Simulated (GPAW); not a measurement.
NaBi:

```
Bi Na
1.0
     3.40520    0.00000    0.00000
     0.00000    3.40520    0.00000
     0.00000    0.00000    4.86714
Bi Na
1 1
Direct
  0.00000 0.00000 0.00000
  0.50000 0.50000 0.50000
```

The cell is a database's computed one.

Base run:

| Property | Result |
| --- | --- |
| Program | GPAW 26.7.0 |
| Functional | LDA |
| Potentials or basis | PAW data sets generated in the run's folder for this functional |
| Cutoff | 800 eV |
| Basis | pw |
| k mesh | 6 × 6 × 4 |
| Occupations | fermi-dirac, width 0.05 eV |
| Spin | no spin polarisation |

Its results: pressure -1.9 GPa.

Question: After a change of settings the same cell gave: pressure 2.6 GPa. Which change was it?
A. functional from LDA to PBE; band points from 100 to 60
B. potentials or basis from PAW data sets generated in the run's folder for this functional to the program's PAW data sets (release 1.2.1) made for this functional; spin from no spin polarisation to spin-orbit coupling, no magnetisation
C. functional from LDA to BLYP; spin from no spin polarisation to spin-orbit coupling, no magnetisation
D. functional from LDA to PBE; potentials or basis from PAW data sets generated in the run's folder for this functional to JTH PAW 2.0, PBE; valence electrons from 22 to 24

Answer: C.

Caveats: spin-orbit coupling was added after a scalar SCF, so levels and gaps hold it while energy, forces, pressure and moments don't (some runs).

Wall-clock times with 2 atoms in the input: BLYP band structure, 84 s; LDA band structure (2 runs), 91 to 98 s each; PBE band structure (2 runs), 68 s to 2.1 min each. They ran on one thread of Arm Neoverse V1 or Intel Xeon Platinum 8259CL (Skylake/Cascade Lake). This isn't a like-for-like benchmark. The hosts were shared with other jobs.
